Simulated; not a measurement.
**Ga2Se3: gradients before and after relaxing the atoms**

Start: a COD entry, atoms as given.

```cif
data_Ga2Se3
_symmetry_space_group_name_H-M 'Cc'
_symmetry_Int_Tables_number 9
_cell_length_a 6.6600
_cell_length_b 11.6500
_cell_length_c 6.6600
_cell_angle_alpha 90.000
_cell_angle_beta 108.120
_cell_angle_gamma 90.000
loop_
_atom_site_label
_atom_site_type_symbol
_atom_site_symmetry_multiplicity
_atom_site_Wyckoff_symbol
_atom_site_fract_x
_atom_site_fract_y
_atom_site_fract_z
Ga1 Ga 4 a 0.5301 0.2568 0.0033
Ga3 Ga 4 a 0.5000 0.9202 0.0000
Se5 Se 4 a 0.6411 0.7428 0.8927
Se7 Se 4 a 0.6678 0.0818 0.8884
Se9 Se 4 a 0.1312 0.9207 0.8632
```

One atom of each set is listed; the run and its k-mesh use a cell of 10 atoms with edges of 6.71, 6.71, 6.66 Å.

Computed with an electronic-structure code: DFT, PBE, plane waves and PAW, scalar-relativistic, 420 eV cutoff, Γ-centred 8×8×7 k-points, Fermi–Dirac smearing 0.02 eV.

The largest force at the start is 0.49 eV/Å. Relaxing the ions at fixed cell moves them by 0.078 Å at most (atom 6, Se) and 0.058 Å rms.

```
site  moved (Å)               first shell before                first shell after  V_zz before (10²¹ V/m²)  η before
 Ga1      0.052              4 Se at 2.32–2.47 Å              4 Se at 2.36–2.48 Å                    -5.53      0.19
 Ga3      0.069              4 Se at 2.34–2.48 Å              4 Se at 2.35–2.47 Å                    -5.08      0.19
 Se5      0.078                   3 Ga at 2.47 Å              3 Ga at 2.47–2.48 Å                   -18.99      0.06
 Se7      0.050              3 Ga at 2.42–2.48 Å              3 Ga at 2.46–2.47 Å                   -16.88      0.07
 Se9      0.028  2 Ga at 2.32–2.34 Å, angle 104°  2 Ga at 2.35–2.36 Å, angle 102°                    -32.8      0.44
```

**Question.** How do the gradients change?

**Answer.** 

```json
{"site": "Ga1", "V_zz after": "-4.47", "η after": "0.36", "change of V_zz": "+1.06"}
{"site": "Ga3", "V_zz after": "-5.10", "η after": "0.18", "change of V_zz": "-0.02"}
{"site": "Se5", "V_zz after": "-17.42", "η after": "0.07", "change of V_zz": "+1.57"}
{"site": "Se7", "V_zz after": "-15.92", "η after": "0.03", "change of V_zz": "+0.96"}
{"site": "Se9", "V_zz after": "-33.8", "η after": "0.37", "change of V_zz": "-1.03"}
```

The largest change of V_zz is on Se5, from -18.99 to -17.42. In per cent, |V_zz| changes by -19 to 0 on Ga, -8 to +3 on Se (all sites that start above 0.5). Where |V_zz| stays above 0.1 and the axes keep their order, η moves most on Ga1, from 0.19 to 0.36. On Ga3 V_xx and V_yy change places (or their axes turn by over 50°), so the two values of η hide a larger change.

Run times: of two timed runs behind this (inputs of 10 atoms), the shorter took 63 s of wall time and the longer 2.3 min, on 4 threads of AMD EPYC 9R14 (Zen 4). Launch command: `dft run input.yaml --threads 4 --pin off --max-ram 8192MiB --backend cpu --events-out ev --progress --plain --runs-dir out`. The hosts were shared, so the times are rough. The program was a development build.
